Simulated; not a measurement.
## How much do the gradients of KBr with sulfur replacing Br depend on the method?

Cell: a supercell of KBr (rock salt type, Fm-3m) built from a structure deposited in the COD, with the ions relaxed around the defect (PBE).

```cif
data_K27SBr26
_symmetry_space_group_name_H-M 'Fm-3m'
_symmetry_Int_Tables_number 225
_cell_length_a 19.8000
_cell_length_b 19.8000
_cell_length_c 19.8000
_cell_angle_alpha 90.000
_cell_angle_beta 90.000
_cell_angle_gamma 90.000
loop_
_atom_site_label
_atom_site_type_symbol
_atom_site_symmetry_multiplicity
_atom_site_Wyckoff_symbol
_atom_site_fract_x
_atom_site_fract_y
_atom_site_fract_z
K1 K 32 f 0.3342 0.8342 0.8342
K2 K 24 e 0.5000 0.0000 0.8457
K6 K 48 h 0.8336 0.1664 0.0000
K27 K 4 a 0.0000 0.5000 0.5000
S S 4 b 0.5000 0.0000 0.0000
Br29 Br 48 i 0.6687 0.1687 0.0000
Br32 Br 32 f 0.8331 0.1669 0.1669
Br42 Br 24 e 0.0000 0.5000 0.3316
```

One atom of each set is listed; the run and its k-mesh use a cell of 54 atoms with edges of 14.00, 14.00, 14.00 Å.

First run. Method: Kohn–Sham DFT, PBE, plane waves and PAW, scalar-relativistic, 420 eV cutoff, Γ-centred 2×2×2 k-points, Fermi–Dirac smearing 0.01 eV, cell charge -1.

```csv
site,V_zz (10²¹ V/m²),η
K1,0.079,0.00
K2,-1.73,0.00
K6,0.23,0.17
S,0.00,–
Br29,0.86,0.31
Br32,0.25,0.00
Br42,-0.070,0.00
```

Second run. The same atoms and settings, except that the functional is r2SCAN and the cutoff is 500 eV.

(1) What does the second run give?

Results:

(1) 

```csv
site,V_zz,η,change of V_zz
K1,0.082,0.00,0.00
K2,-1.82,0.00,-0.09
K6,0.24,0.17,+0.01
S,0.00,–,0.00
Br29,0.81,0.55,-0.05
Br32,0.27,0.00,+0.02
Br42,0.11,0.00,+0.18
```

The largest change of V_zz is on Br42, from -0.070 to 0.11. In per cent, |V_zz| changes by +5 on K, -5 on Br (all sites that start above 0.5). Where |V_zz| stays above 0.1, η moves most on Br29, from 0.31 to 0.55. V_zz changes sign on Br42 (same axis). Other sites without a gradient aren't listed.

The defect repeats with the cell of 54 atoms, so it feels its images: sites between two images don't show the values beside a lone defect, and zeros or small values of η there can come from the images' arrangement. The relaxation keeps the site symmetry m-3m of the start, so the impurity can't leave its site; a start off the site could end lower. A uniform background compensates the cell's charge.

Timing: of two timed runs behind this (inputs of 54 atoms), the shorter took 2 min of wall time and the longer 2.1 min, on 4 threads of Arm Neoverse V1. Launch command: `dft run input.yaml --threads 4 --pin off --max-ram 8192MiB --backend cpu --events-out ev --progress --plain --runs-dir out`. The hosts were shared, so the times are rough. The program was a development build.
